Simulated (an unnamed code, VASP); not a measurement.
**Te2Pt, level by level in two programs**

```xyz
3
Lattice="4.0180 0.0000 0.0000 -2.0090 3.4797 0.0000 0.0000 0.0000 5.2120" Properties=species:S:1:pos:R:3 pbc="T T T"
Te    0.0000    2.3198    1.3030
Te    2.0090    1.1599    3.9090
Pt    0.0000    0.0000    0.0000
```

Single points on this cell with VASP 6.6.1 and the unnamed code. Each row is one pair of runs. Alike in all rows: k mesh: 6 × 6 × 4; smearing: gaussian, width 0.05 eV; VASP's potentials, cutoff: VASP PAW PBE potentials, release 64 (Te, Pt), 520 eV; the unnamed code's potentials, cutoff: unnamed-code PAW, 420 eV.

| level | spin | gap on the k mesh at the Fermi level (eV), VASP | gap on the k mesh at the Fermi level (eV), the unnamed code | pressure (GPa), VASP | pressure (GPa), the unnamed code | largest component of the traceless stress (GPa), VASP | largest component of the traceless stress (GPa), the unnamed code |
| --- | --- | --- | --- | --- | --- | --- | --- |
| PBEsol+U (Pt d U = 8 eV) | collinear, ferromagnetic start | none | none | -2.5 | 3.7 | 0.30 | 1.84 |
| PBEsol+U (Pt d U = 8 eV) | collinear, antiferromagnetic start | none | none | -2.5 | 3.7 | 0.30 | 1.84 |
| PBEsol+U (Pt d U = 8 eV) | collinear, zero start | none | none | -2.5 | 3.7 | 0.30 | 1.84 |
| PBEsol+U (Pt d U = 5 eV) | collinear, ferrimagnetic start | none | none | 0.3 | 3.4 | 0.14 | 1.13 |

Pressure (GPa): the two programs differ by at most 6.18; largest component of the traceless stress (GPa): the two programs differ by at most 1.544.

A gap of «none» marks a metal or a gap that the smearing closes.

Caveats: the U is typed as a test and isn't derived for this compound (some rows); the PAW data sets were made with another functional, which shifts forces and pressure a little (VASP); the magnetic or orbital state may not be the lowest (unnamed code); the PAW data sets come from PBE, with cores solved anew for the run's functional, which leaves a small shift of forces and pressure (unnamed code); the starting moments weren't kept (unnamed code).

Wall times: PBEsol+U single point in the unnamed code (4 runs), 8.7 to 47 s each on 2 threads of Intel Xeon at 2.5 GHz (Skylake/Cascade Lake). Each time covers all that its run computed. The hosts were shared with other jobs. The unnamed code was a development build.
